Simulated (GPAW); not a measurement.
# LaC2 (I4/mmm) in GPAW: electron localisation function with PBE

Aim: the electron localisation function of LaC2 with PBE.

All numbers are computed with GPAW 26.7.0; they aren't measurements. Logs are shortened: lines on timing, memory, paths and dates and some standing lists are left out, and cuts for length are marked. The log counts tension as positive stress, the text compression.

### 1 The cell of the first run

It takes space group I4/mmm (No. 139, tetragonal). The conventional cell has a = 3.986 Å, b = 3.986 Å, c = 6.658 Å, α = 90.00°, β = 90.00°, γ = 90.00°. La (site symmetry 4/mmm) has 10 C at 2.68 to 2.89 Å as nearest neighbours. C (site symmetry 4mm) has 1 C at 1.29 Å as nearest neighbours.

### 2 Electron localisation function, PBE (volume scaled by 1.04)

File run.py:

```python
from ase import Atoms
from ase.dft.bandgap import bandgap
from ase.io import write
from ase.units import Bohr, GPa
from gpaw import GPAW, PW
from gpaw.elf import elf_from_dft_calculation

atoms = Atoms(['La', 'La', 'C', 'C', 'C', 'C'],
              cell=[[3.98576909, 0.0, 0.0],
                    [0.0, 3.98576909, 0.0],
                    [0.0, 0.0, 6.6584836]],
              scaled_positions=[[0.0, 0.0, 0.0],
                                [0.5, 0.5, 0.5],
                                [0.5, 0.5, 0.097],
                                [0.5, 0.5, 0.903],
                                [0.0, 0.0, 0.597],
                                [0.0, 0.0, 0.403]],
              pbc=True)

calc = GPAW(mode=PW(800),
            xc='PBE',
            kpts={'size': (7, 7, 4), 'gamma': True},
            occupations={'name': 'methfessel-paxton', 'order': 0, 'width': 0.05},
            nbands=42,
            convergence={'density': 1e-05, 'energy': 1e-05},
            maxiter=150,
            txt='gpaw.txt')
atoms.calc = calc
energy = atoms.get_potential_energy()
forces = atoms.get_forces()
stress = atoms.get_stress()
calc.write('gs.gpw')
write('result.traj', atoms)
print(f'Energy: {energy:.6f} eV')
print('Forces (eV/A):')
print(forces.round(4))
print('Stress (GPa):', (stress / GPa).round(3))
print('Fermi level:', round(calc.get_fermi_level(), 4), 'eV')
print(f'Gap: {bandgap(calc)[0]:.4f} eV, direct: {bandgap(calc, direct=True)[0]:.4f} eV')

# fields on the real-space grid
write('density.cube', atoms, data=calc.get_pseudo_density() * Bohr**3)
write('potential.cube', atoms, data=calc.get_electrostatic_potential())
write('elf.cube', atoms, data=elf_from_dft_calculation(calc).data)
```

Potentials or basis: GPAW PAW data sets (gpaw-data 1.2.1), pw.

The run is started by

```
OMP_NUM_THREADS=1 python run.py
```

gpaw.txt:

```text
__  _  _
 | _ |_)|_||  |
 |__||  | ||/\| - 26.7.0

Input parameters:
  mode=PW(ecut=800.0),
  convergence={'density': 1e-05, 'energy': 1e-05},
  kpts=MonkhorstPack(size=(7, 7, 4), gamma=True),
  maxiter=150,
  nbands=42,
  occupations=Occupations(name='methfessel-paxton', order=0, width=0.05),
  xc=XC(name='PBE')

Diagonalizing LCAO Hamiltonian
Converting LCAO to pw mode
   .---------.
  /|         |
 * |   C     |
 | |         |
 | |         |
 C |   La    |
 | |         |
 C |         |
 | .---C-----.
 |/         /
 La--------*

Atoms  # Å, Bohr magnetons
|   | symbol |        x |        y |        z |    initial magnetic moments |
|---|--------|----------|----------|----------|-----------------------------|
| 0 |     La | 0.000000 | 0.000000 | 0.000000 | ( 0.0000,  0.0000,  0.0000) |
| 1 |     La | 1.992885 | 1.992885 | 3.329242 | ( 0.0000,  0.0000,  0.0000) |
| 2 |      C | 1.992885 | 1.992885 | 0.645873 | ( 0.0000,  0.0000,  0.0000) |
| 3 |      C | 1.992885 | 1.992885 | 6.012611 | ( 0.0000,  0.0000,  0.0000) |
| 4 |      C | 0.000000 | 0.000000 | 3.975115 | ( 0.0000,  0.0000,  0.0000) |
| 5 |      C | 0.000000 | 0.000000 | 2.683369 | ( 0.0000,  0.0000,  0.0000) |

Unit cell  # Å
| periodic |        x |        y |        z |  lengths |    angles |
|----------|----------|----------|----------|----------|-----------|
|      yes | 3.985769 | 0.000000 | 0.000000 | 3.985769 | 90.000000 |
|      yes | 0.000000 | 3.985769 | 0.000000 | 3.985769 | 90.000000 |
|      yes | 0.000000 | 0.000000 | 6.658484 | 6.658484 | 90.000000 |

Number of symmetries: 16
Symmetry operations  # r_c * U_cc + t_c -> r_c
|    | kind |            matrix            |
|----|------|------------------------------|
|  0 |  E   |  1, 0, 0,  0, 1, 0,  0, 0, 1 |
|  1 |  σ   |  1, 0, 0,  0, 1, 0,  0, 0,-1 |
|  2 |  σ   |  1, 0, 0,  0,-1, 0,  0, 0, 1 |
|  3 |  C2  |  1, 0, 0,  0,-1, 0,  0, 0,-1 |
|  4 |  σ   |  0, 1, 0,  1, 0, 0,  0, 0, 1 |
|  5 |  C2  |  0, 1, 0,  1, 0, 0,  0, 0,-1 |
|  6 |  C4  |  0, 1, 0, -1, 0, 0,  0, 0, 1 |
|  7 |  S4  |  0, 1, 0, -1, 0, 0,  0, 0,-1 |
|  8 |  C4  |  0,-1, 0,  1, 0, 0,  0, 0, 1 |
|  9 |  S4  |  0,-1, 0,  1, 0, 0,  0, 0,-1 |
| 10 |  σ   |  0,-1, 0, -1, 0, 0,  0, 0, 1 |
| 11 |  C2  |  0,-1, 0, -1, 0, 0,  0, 0,-1 |
| 12 |  σ   | -1, 0, 0,  0, 1, 0,  0, 0, 1 |
| 13 |  C2  | -1, 0, 0,  0, 1, 0,  0, 0,-1 |
| 14 |  C2  | -1, 0, 0,  0,-1, 0,  0, 0, 1 |
| 15 |  i   | -1, 0, 0,  0,-1, 0,  0, 0,-1 |

BZ-sampling:
  Number of BZ points: 196
  Number of IBZ points: 30

  Monkhorst-Pack size: [7, 7, 4]
  Monkhorst-Pack shift: [0.0, 0.0, 0.125]

K-points  # in reciprocal-cell coordinates
|     |                                coordinates |     weight |
|-----|--------------------------------------------|------------|
|   0 | (  0.00000000,   0.00000000,   0.00000000) | 0.00510204 |
|   1 | (  0.00000000,   0.00000000,   0.25000000) | 0.01020408 |
|   2 | (  0.00000000,   0.00000000,   0.50000000) | 0.00510204 |
|   3 | (  0.14285714,   0.00000000,   0.00000000) | 0.02040816 |
|   4 | (  0.14285714,   0.00000000,   0.25000000) | 0.04081633 |
|   5 | (  0.14285714,   0.00000000,   0.50000000) | 0.02040816 |
|   6 | (  0.14285714,   0.14285714,   0.00000000) | 0.02040816 |
|   7 | (  0.14285714,   0.14285714,   0.25000000) | 0.04081633 |
|   8 | (  0.14285714,   0.14285714,   0.50000000) | 0.02040816 |
|   9 | (  0.28571429,   0.00000000,   0.00000000) | 0.02040816 |
| ... |                                            |            |
|  29 | (  0.42857143,   0.42857143,   0.50000000) | 0.02040816 |

Plane wave coefficients: 5457
Cutoff: 800.0 eV

Spin-components: 1 (collinear spins)
Bands:           42
Projectors:      36
Spin-degeneracy: 2
Datatype:        complex128

Parallelization:
  kpt:    1
  domain: 1
  band:   1

Density:
  Valence electrons: 38.0
  Components: 1
  Grid points: [27 27 45]
  Charge: 0.0  # |e|

Potential:
  Grid points: [27 27 45]

species:
  La:
    name:    Lanthanum
    Z:       57.0
    valence: 11
    core:    46
    charge:  0.0  # [|e|]
    compensation charges:
      type: gauss
      rc: 0.35  # [Å]
      lmax: 2
    cutoffs:
      filter: 1.17  # [Å]
      core: 2.19  # [Å]
    projectors
    | kind |    occ | energy [eV] | rcut [Å] |
    |------|--------|-------------|----------|
    |   5s |  2.000 |     -38.923 |    1.164 |
    |   6s |  2.000 |      -3.679 |    1.164 |
    |   5p |  6.000 |     -22.400 |    1.164 |
    |   6p |  0.000 |      -1.352 |    1.164 |
    |   5d |  1.000 |      -3.090 |    1.164 |
    |   4f |  0.000 |      -4.340 |    1.164 |
    |    d |        |      24.122 |    1.164 |
    |    f |        |      22.872 |    1.164 |

    Using partial waves for La as LCAO basis

  C:
    name:    Carbon
    Z:       6.0
    valence: 4
    core:    2
    charge:  0.0  # [|e|]
    compensation charges:
      type: gauss
      rc: 0.20  # [Å]
      lmax: 2
    cutoffs:
      filter: 1.14  # [Å]
      core: 1.14  # [Å]
    projectors
    | kind |    occ | energy [eV] | rcut [Å] |
    |------|--------|-------------|----------|
    |   2s |  2.000 |     -13.751 |    0.635 |
    |   2p |  2.000 |      -5.284 |    0.635 |
    |    s |        |      13.461 |    0.635 |
    |    p |        |      21.927 |    0.635 |
    |    d |        |       0.000 |    0.635 |

    Using partial waves for C as LCAO basis

Reference energy: -466336.757904  # eV

eigensolver:
  PPCG
  Converge bands: occupied
  niter=2

density mixing:
  MSR1-Mixer
  Pratt-step length: 0.05
  Maximum mixing coefficient: 0.75
  Old densities: 10
  SVD Regularization: 0.005
  Good broyden scale: 1.0
  Trust region scale: 1.0
  Backstep threshold: 4.0
  History deletion threshold: 6.0
  Fourier metric: weight=20.0, sigma=0.015

occupation numbers:
  Methfessel-Paxton:
    width: 0.0500  # eV
    order: 0

poisson solver:
  ecut: 6400.0  # eV

xc functional:
  name: PBE with 2 nearest neighbor stencil

convergence criteria:
[... 6 lines left out ...]
|iter     | |      energy | eigst |  dens |
|---------|-|-------------|-------|-------|
|iter:   1| |  -52.134801 | +0.58 |       |
|iter:   2| |  -50.967952 | -1.13 | -0.87 |
|iter:   3| |  -47.554045 | +0.24 | -0.92 |
|iter:   4| |  -47.316175 | -1.00 | -1.44 |
|iter:   5| |  -47.300837 | -2.26 | -1.84 |
|iter:   6| |  -47.303017 | -3.32 | -2.37 |
|iter:   7| |  -47.302634 | -4.00 | -2.82 |
|iter:   8| |  -47.302682 | -4.46 | -3.08 |
|iter:   9| |  -47.302673c| -5.68 | -3.60 |
|iter:  10| |  -47.302673c| -6.46 | -4.21 |
|iter:  11| |  -47.302673c| -7.62c| -4.84 |
|iter:  12| |  -47.302673c| -7.92c| -5.11c|

Converged in 12 steps
Energy contributions relative to reference atoms: (reference = -466336.757904)

Energy contributions:
  Kinetic:          49.213060
  Coulomb:         -48.432169
  Zero:             -0.907597
  External:          0.000000
  Xc:              -47.174987
  Entropy:          -0.001960
  Spinorbit:         0.000000
  ----------------------------
  Free energy:     -47.303653
  Extrapolated:    -47.302673

dipole moment: (-41.347389, -41.347389, -42.593569)  # |e|*Ang

Fermi level: 8.916
Eigenvalues  # (at kpt = [0.000, 0.000, 0.000])
| band index |      eig [eV] | occ [0-2] |
|------------|---------------|-----------|
|          0 |       -23.868 |     2.000 |
|        ... |               |           |
|         13 |         5.398 |     2.000 |
|         14 |         5.398 |     2.000 |
|         15 |         5.595 |     2.000 |
|         16 |         5.595 |     2.000 |
|         17 |         6.118 |     2.000 |
|         18 |         8.196 |     2.000 |
[... 8 lines left out ...]
|         27 |        11.024 |     0.000 |
|         28 |        11.146 |     0.000 |
|        ... |               |           |
|         41 |        13.330 |     0.000 |

No gap
No difference between direct/indirect transitions

Forces  # eV/Ang
|        x |       y |        z |
|----------|---------|----------|
|  0.00000 | 0.00000 |  0.00000 |  # La   0
|  0.00000 | 0.00000 |  0.00000 |  # La   1
|  0.00000 | 0.00000 |  0.35572 |  # C    2
|  0.00000 | 0.00000 | -0.35572 |  # C    3
|  0.00000 | 0.00000 |  0.35572 |  # C    4
| -0.00000 | 0.00000 | -0.35572 |  # C    5

Stress tensor  # eV/Ang^3
|        x |        y |        z |
|----------|----------|----------|
| 0.012695 | 0.000000 | 0.000000 |
| 0.000000 | 0.012695 | 0.000000 |
| 0.000000 | 0.000000 | 0.019601 |

# Writing to gs.gpw (mode='')
```

Run time: 2.7 min. Hardware: 1 thread of Arm Neoverse V1, shared host; peak memory 0.36 GiB.

What came out:

- Free energy: -47.3037 eV
- Pressure: -2.4 GPa
- Largest force: 0.356 eV/Å
- Band gap on the k mesh: none (metal or under the smearing width)

Forces in eV/Å, atoms in the order of the input:
```
La   0.000  0.000  0.000
La   0.000  0.000  0.000
C    0.000  0.000  0.356
C    0.000  0.000 -0.356
C    0.000  0.000  0.356
C    0.000  0.000 -0.356
```

Caveat: one-centre terms of the f shell are cut off.
